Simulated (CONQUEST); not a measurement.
A run of CONQUEST 1.3 is set up as follows.

Conquest_input

```
IO.Title TaRu
IO.Coordinates coords.dat
IO.FractionalAtomicCoords F
IO.Iprint 2
IO.Iprint_init 1
General.NumberOfSpecies 2
General.PseudopotentialType hamann
General.FunctionalType 2
General.DifferentFunctional T
AtomMove.TypeOfRun static
AtomMove.FullStress T
Grid.GridCutoff 120
DM.SolutionMethod diagon
Diag.MPMesh T
Diag.GammaCentred T
Diag.MPMeshX 6
Diag.MPMeshY 6
Diag.MPMeshZ 5
Diag.kT 0.00099223
minE.SCTolerance 1e-6
SC.MaxIters 100
IO.AtomChargeOutput T
IO.writeDOS T
IO.write_proj_DOS T
%block ChemicalSpeciesLabel
1 180.950 Ta
2 101.070 Ru
%endblock
```

Contents of coords.dat:

```
    5.3557751234     0.0000000000     0.0000000000
    0.0000000000     5.3557751234     0.0000000000
    0.0000000000     0.0000000000     5.9452086110
2
  2.6778875617   2.6778875617   2.9726043055 1 T T T
  0.0000000000   0.0000000000   0.0000000000 2 T T T
```

The input Conquest_input (lines added for PostProcessCQ):

```
Process.Job pdos
Process.min_DOS_E -1.0432
Process.max_DOS_E 0.2568
Process.sigma_DOS 0.002
Process.n_DOS 501
Process.pDOS_l_resolved T
```

Potentials or basis: PseudoDojo NC LDA, SZP, grid cutoff 120 Ha.

Run with:

```bash
$ Conquest
$ PostProcessCQ   # after the lines are added to Conquest_input
```

Problem. Estimate the Mulliken charges.

Solution. Ta +0.55; Ru -0.55 e.

Problem. Predict the band gap on the k mesh.

Solution. None (metal or under the smearing width).

States per cell in windows of 0.5 eV (zero at the Fermi level; states under -8 eV left out):
| from (eV) | total | Ru_d | Ta_d | Ru_p | Ru_s | Ta_p | Ta_s |
| --- | --- | --- | --- | --- | --- | --- | --- |
| -8.0 | 0.21 | 0.08 | 0.05 | 0.00 | 0.04 | 0.01 | 0.04 |
| -7.5 | 0.61 | 0.28 | 0.19 | 0.01 | 0.07 | 0.01 | 0.07 |
| -7.0 | 1.14 | 0.49 | 0.33 | 0.03 | 0.14 | 0.02 | 0.16 |
| -6.5 | 1.27 | 0.68 | 0.40 | 0.03 | 0.09 | 0.01 | 0.08 |
| -6.0 | 0.75 | 0.44 | 0.24 | 0.01 | 0.03 | 0.01 | 0.01 |
| -5.5 | 0.81 | 0.47 | 0.26 | 0.03 | 0.04 | 0.01 | 0.01 |
| -5.0 | 1.35 | 0.88 | 0.39 | 0.03 | 0.02 | 0.04 | 0.00 |
| -4.5 | 0.93 | 0.58 | 0.29 | 0.02 | 0.02 | 0.02 | 0.00 |
| -4.0 | 0.75 | 0.45 | 0.20 | 0.03 | 0.03 | 0.03 | 0.01 |
| -3.5 | 1.38 | 0.86 | 0.36 | 0.06 | 0.04 | 0.06 | 0.01 |
| -3.0 | 0.94 | 0.52 | 0.20 | 0.11 | 0.04 | 0.05 | 0.01 |
| -2.5 | 0.87 | 0.53 | 0.17 | 0.08 | 0.03 | 0.04 | 0.01 |
| -2.0 | 0.34 | 0.26 | 0.02 | 0.03 | 0.02 | 0.02 | 0.00 |
| -1.5 | 0.33 | 0.11 | 0.11 | 0.05 | 0.02 | 0.02 | 0.01 |
| -1.0 | 0.21 | 0.06 | 0.09 | 0.04 | 0.00 | 0.01 | 0.00 |
| -0.5 | 0.71 | 0.28 | 0.35 | 0.04 | 0.01 | 0.02 | 0.01 |
| 0.0 | 0.98 | 0.38 | 0.45 | 0.09 | 0.02 | 0.04 | 0.01 |
| 0.5 | 0.65 | 0.31 | 0.31 | 0.01 | 0.01 | 0.01 | 0.00 |
| 1.0 | 1.27 | 0.45 | 0.71 | 0.07 | 0.02 | 0.02 | 0.01 |
| 1.5 | 0.73 | 0.29 | 0.38 | 0.03 | 0.02 | 0.02 | 0.00 |
| 2.0 | 1.09 | 0.32 | 0.61 | 0.08 | 0.02 | 0.06 | 0.01 |
| 2.5 | 0.63 | 0.19 | 0.35 | 0.02 | 0.04 | 0.03 | 0.00 |
| 3.0 | 0.38 | 0.08 | 0.21 | 0.04 | 0.01 | 0.03 | 0.01 |
| 3.5 | 0.66 | 0.11 | 0.49 | 0.03 | 0.00 | 0.03 | 0.00 |
| 4.0 | 0.54 | 0.10 | 0.40 | 0.02 | 0.00 | 0.01 | 0.01 |
| 4.5 | 0.39 | 0.09 | 0.29 | 0.01 | 0.00 | 0.00 | 0.00 |
| 5.0 | 0.54 | 0.12 | 0.34 | 0.04 | 0.01 | 0.03 | 0.01 |
| 5.5 | 0.62 | 0.13 | 0.45 | 0.02 | 0.00 | 0.02 | 0.01 |
| 6.0 | 0.46 | 0.10 | 0.26 | 0.06 | 0.00 | 0.03 | 0.02 |
| 6.5 | 0.08 | 0.00 | 0.06 | 0.01 | 0.00 | 0.01 | 0.00 |
| 7.0 | 0.11 | 0.00 | 0.07 | 0.02 | 0.00 | 0.00 | 0.02 |
| 7.5 | 0.39 | 0.04 | 0.16 | 0.07 | 0.01 | 0.07 | 0.04 |

Caveat: the k mesh is coarse (spacing up to 0.40 Å⁻¹), so the values aren't converged; the atomic basis is small; the basis of atomic orbitals isn't converged, which shifts pressures, moduli and gaps. The run has no spin-orbit coupling, so splittings on Ta are missing.

The CONQUEST run behind this took 35 s of wall time on one thread of Intel Xeon Platinum 8559C (Emerald Rapids). Launch command: `Conquest, then PostProcessCQ with the Process lines added to Conquest_input`. The host was shared, so the time is rough.
